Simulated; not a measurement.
Ba2SiO4 — quadrupolar parameters

The cell is a computed structure from the Materials Project (it need not be an observed phase), taken as it stands.

```yaml
crystal:
  lattice:
    - [7.55941, 0.00000, 0.00000]
    - [0.00000, 5.82782, 0.00000]
    - [0.00000, 0.00000, 10.28391]
  atoms:
    - { symbol: Ba, position: [0.49188, 0.25000, 0.80635] }
    - { symbol: Ba, position: [0.50812, 0.75000, 0.19365] }
    - { symbol: Ba, position: [0.99188, 0.25000, 0.69365] }
    - { symbol: Ba, position: [0.00812, 0.75000, 0.30635] }
    - { symbol: Ba, position: [0.66022, 0.25000, 0.41488] }
    - { symbol: Ba, position: [0.33978, 0.75000, 0.58512] }
    - { symbol: Ba, position: [0.16022, 0.25000, 0.08512] }
    - { symbol: Ba, position: [0.83978, 0.75000, 0.91488] }
    - { symbol: Si, position: [0.72835, 0.25000, 0.08006] }
    - { symbol: Si, position: [0.27165, 0.75000, 0.91994] }
    - { symbol: Si, position: [0.22835, 0.25000, 0.41994] }
    - { symbol: Si, position: [0.77165, 0.75000, 0.58006] }
    - { symbol: O, position: [0.19350, 0.98015, 0.84907] }
    - { symbol: O, position: [0.80650, 0.48015, 0.15093] }
    - { symbol: O, position: [0.69350, 0.51985, 0.65093] }
    - { symbol: O, position: [0.30650, 0.01985, 0.34907] }
    - { symbol: O, position: [0.80650, 0.01985, 0.15093] }
    - { symbol: O, position: [0.19350, 0.51985, 0.84907] }
    - { symbol: O, position: [0.30650, 0.48015, 0.34907] }
    - { symbol: O, position: [0.69350, 0.98015, 0.65093] }
    - { symbol: O, position: [0.80727, 0.25000, 0.93035] }
    - { symbol: O, position: [0.19273, 0.75000, 0.06965] }
    - { symbol: O, position: [0.30727, 0.25000, 0.56965] }
    - { symbol: O, position: [0.69273, 0.75000, 0.43035] }
    - { symbol: O, position: [0.98735, 0.75000, 0.58385] }
    - { symbol: O, position: [0.01265, 0.25000, 0.41615] }
    - { symbol: O, position: [0.48735, 0.75000, 0.91615] }
    - { symbol: O, position: [0.51265, 0.25000, 0.08385] }
```

Atoms are numbered from 1 in the order listed; like atoms form one site, named after its first atom.

All values are calculated (DFT, PBE, plane waves and PAW, scalar-relativistic, 420 eV cutoff, Γ-centred 3×4×2 k-points, Fermi–Dirac smearing 0.02 eV), not measured.

C_Q = eQV_zz/h, which is 24.18 MHz for Q = 1 b and V_zz = 10²¹ V/m²; η = (V_xx − V_yy)/V_zz. Directions are in the Cartesian axes of the cell vectors above, for the atom listed; none is given where the gradient is under 0.02 or η is above 0.95.

**Question.** Give the quadrupolar parameters of the distinct sites.

**Answer.** 

```csv
site,first atom,first shell,V_zz (10²¹ V/m²),η,"direction of V_zz (x, y, z)"
Ba1,1,9 O at 2.70–3.13 Å,-8.51,0.96,–
Ba5,5,10 O at 2.66–3.22 Å; also 1 O at 3.58 Å,5.86,0.81,0.15 0.00 0.99
Si,9,4 O at 1.63–1.65 Å,0.90,0.76,0.02 0.00 1.00
O13,13,1 Si at 1.64 Å; also 5 Ba at 2.71–3.22 Å,2.80,0.29,-0.43 0.82 -0.37
O21,21,1 Si at 1.65 Å; also 5 Ba at 2.70–3.11 Å,3.27,0.22,-0.48 0.00 0.88
O25,25,1 Si at 1.63 Å; also 4 Ba at 2.66–3.13 Å,3.47,0.14,1.00 0.00 0.01
```

At O13, O21 and O25 V_zz points along its bond to Si (within 8°) in each case.

The largest force is 0.5 eV/Å, so the atoms aren't at the calculated equilibrium and relaxing them would move these values. Without spin–orbit coupling (the program notes it for Ba) the gradients can shift by some per cent, and by up to a factor of two, as the program warns. Where η is near 1 the sign of V_zz means little.

The run behind this (28 atoms in its input) took 83 s on one thread of Arm Neoverse V1. The command was `dft run input.yaml --threads 1 --pin off --max-ram 2560MiB --backend cpu --events-out ev --progress --plain --runs-dir out`. The host was shared, and the program was a development build.
